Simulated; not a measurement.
All numbers below come from DFT PBE+D3(BJ), scalar-relativistic, plane waves, PAW. Settings: cutoff 420 eV, Γ-centred meshes spaced at most about 0.3 Å⁻¹, and about 0.25 Å⁻¹ or finer for metals (2π included), Gaussian smearing. No spin polarisation.

All energies are static (0 K, no zero-point motion).

Two forms of VAs were relaxed alike.

A.

```
V As
1.0
     5.77802    0.00000    0.00000
     0.00000    3.26735    0.00000
     0.00000    0.00000    6.20059
V As
4 4
Direct
  0.00564 0.25000 0.81820
  0.99436 0.75000 0.18180
  0.49436 0.75000 0.31820
  0.50564 0.25000 0.68180
  0.18969 0.25000 0.42851
  0.81031 0.75000 0.57149
  0.31031 0.75000 0.92851
  0.68969 0.25000 0.07149
```

B.

```
V As
1.0
    -1.85760    1.85760    5.63667
     1.85760   -1.85760    5.63667
     1.85760    1.85760   -5.63667
V As
2 2
Direct
  0.25000 0.75000 0.50000
  0.75000 0.25000 0.50000
  0.10779 0.10779 0.00000
  0.89221 0.89221 0.00000
```

Problem. Which would you expect to be lower, and how large is the difference?

Solution. A is lower, by 0.60 eV/atom. A has the MnP type, space group Pnma (No. 62), 14.6 Å³/atom and no gap on its mesh; B has space group I4/mmm (No. 139), 19.5 Å³/atom and no gap. Counting As atoms around V (those within 1.25 times the shortest such distance or 1.15 times the sum of covalent radii, 1.27 where that leaves under three), A has V 6 and B has V 4. B holds As–As pairs (shortest 2.43 Å); in A the shortest As–As distance is 2.87 Å, near bonding range too. The denser one is the lower, and pressure would at first widen the difference. Origin: A, reached from a Materials Project cell; B, invented.

Cells relaxed within their symmetry can be saddle points.
